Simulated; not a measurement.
**Which way does NaCl + AgI ⇌ NaI + AgCl run?**

Plane-wave DFT with scalar-relativistic PAW potentials, cutoff 420 eV, Γ-centred meshes chosen by cell and gap, Gaussian smearing with energies taken to zero width. Every cell was relaxed (cell and atoms) in a run of its own, within the symmetry of its start. Functional: PBE.

Total energies hold large constants for each element; a whole number of eV per atom of each element is taken off below, which cancels in a balanced reaction.

| compound | lowest structure computed | structures tried | V (Å³/atom) | gap on mesh (eV) | E (eV per formula unit, common shift removed) |
| --- | --- | --- | --- | --- | --- |
| NaCl | Fm-3m | 2 | 23.06 | 5.00 | -4.5550 |
| AgI | F-43m | 4 | 36.40 | 1.34 | -0.0072 |
| NaI | Fm-3m | 5 | 34.74 | 3.58 | -2.8849 |
| AgCl | P6_3mc | 10 | 27.83 | 1.31 | -0.9515 |

**Question.** Work out the reaction energy at 0 K.

**Answer.** ΔE = E(NaI) + E(AgCl) − E(NaCl) − E(AgI) = 0.726 eV, or 70 kJ per mole of reaction (181 meV/atom). The left side is lower: Na takes Cl and Ag takes I. Pauling's electronegativities (Na 0.93, Ag 1.93; Cl 3.16, I 2.66) would pair Na with Cl, the most ionic bond; the result follows that. All four are computed as solids; where they are solids at ordinary conditions entropy changes little. A lower structure that wasn't tried would shift the value, and mixed crystals may lie lower than either side. This functional puts AgCl lowest in P6_3mc, which isn't its usual phase at room temperature.

Spin-orbit coupling is left out, which matters for the bands of heavy elements. An odd mesh misses points on the zone edge, so a gap read on it can be too wide.

Run times: 4 timed runs behind this (PBE cell relaxation; inputs of 2 to 4 atoms) needed 2.4 to 64 s of wall time each, on 1 to 4 threads of various Intel Xeon processors (where recorded). Some hosts were shared, so the times are rough. The program was a development build.
